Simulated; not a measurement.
Input for the program (plane-wave DFT), CdAu:

```yaml
crystal:
  lattice:
    - [3.0903320757, 0.0, 0.0]
    - [-1.5451660378, 2.6763060837, 0.0]
    - [0.0, 0.0, 4.60128205]
  atoms:
    - { symbol: Cd, position: [0.0, 0.0, 0.0] }
    - { symbol: Au, position: [0.3333333333, 0.6666666667, 0.5] }
basis:
  ecutwfc: 280
kpoints:
  mp_grid: { grid: [9, 9, 6] }
hamiltonian:
  xc: blyp
scf:
  occupations: { method: gaussian, width: 0.1 }
  max_iter: 80
  convergence: { dr2_threshold: "1e-9 eV" }
output:
  forces: true
  stress: true
  eigenvalues: true
```

Command:

```bash
dft run input.yaml --threads 1 --pin off --max-ram 1331MiB --backend cpu --events-out ev --progress --plain --runs-dir out
```

From the log (HF is the Harris–Foulkes energy, dr2 the density residual in eV):

```text
Warning: basis.ecutwfc = 280 eV is below the records' recommended 420 eV, and the density's cutoff is lower with it unless basis.ecutrho_ratio is high enough to keep the records' density cutoff: compare with a run at a higher cutoff
Warning: output.stress: scf.convergence.dr2_threshold = 1e-9 eV is looser than the 2e-10 eV advised for a printed stress (1e-10 eV for each atom of the cell: 2). What an SCF threshold leaves in a stress goes as its square root, and in the free energy as the threshold itself …
Pseudopotential: Cd, paw, valence charge 20, recommended cutoff 420 eV (normal)
Pseudopotential: Au, paw, valence charge 19, recommended cutoff 420 eV (normal)
Crystal: 2 atoms, lattice volume = 38.056 Å³
Basis set: ecut = 280 eV, 403 PW (Γ), exchange–correlation on 36×36×54 points (8 copies of the dense FFT grid, shifted against one another)
Bands: 24, of which v1, the nominal top of the filled ones, is band 20 counted from 1 (19 counted from 0)
Symmetry: 12 space group operations
Space group: P-6m2 (ITA 187), of the structure as read, at distance tolerance 3.4e-5 Å
k-points: 48 of 486 (time reversal used)
PAW frozen core: Cd, regenerated for the run's functional, and the local potential with it (the file was generated under x = pbe(κ = 0.804, μ = 0.2195), c = pbe(β = 0.0667))
PAW frozen core: Au, regenerated for the run's functional, and the local potential with it (the file was generated under x = pbe(κ = 0.804, μ = 0.2195), c = pbe(β = 0.0667))
Initial density: superposition of atomic densities, corrected by the library's trained network
SCF iter   1: HF=-21445.482287 eV  Δρ=1.52e-2  dr2=3.16e-2
SCF iter   2: HF=-21445.468737 eV  Δρ=6.99e-3  dr2=9.36e-3
SCF iter   3: HF=-21445.466139 eV  Δρ=2.25e-3  dr2=1.90e-3
SCF iter   4: HF=-21445.465800 eV  Δρ=5.19e-4  dr2=1.28e-4
   ...
SCF iter   7: HF=-21445.465818 eV  Δρ=1.53e-5  dr2=1.46e-7
SCF iter   8: HF=-21445.465818 eV  Δρ=4.18e-6  dr2=7.33e-9
SCF iter   9: F=-21445.465818 eV  HF=-21445.465818 eV  Δρ=1.12e-6  dr2=4.05e-10
SCF 1 converged in 9 iterations: F = -21445.465818 eV  dr2 = 4.05e-10
SCF converged after 9 iterations
Free energy (F): -21445.465818 eV
E sigma→0 (E₀):  -21445.464653 eV
Entropy (-TS):   -0.002332 eV (-1.166 meV/atom)
Fermi energy:    17.874893 eV
--- Forces (eV/Å), atoms counted from 1 ---
  atom   1  Cd     0.00000000     0.00000000    -0.00000000
  atom   2  Au    -0.00000000    -0.00000000     0.00000000
--- Stress (GPa, compression-positive) ---
        9.263102      -0.000000      -0.000000
       -0.000000       9.263102       0.000000
       -0.000000       0.000000       9.485821
  P = ⅓ Tr σ = 9.3373 GPa (93.373 kbar)
```

Settings here are deliberately varied, not converged. Forces of this functional on these PAW sets can be off by 10 %.

Wall times with 2 atoms in the input: BLYP single point, 1.5 s; PBE single point, 1.6 s. They ran on one thread (processor not recorded). This isn't a like-for-like benchmark. The program was a development build.
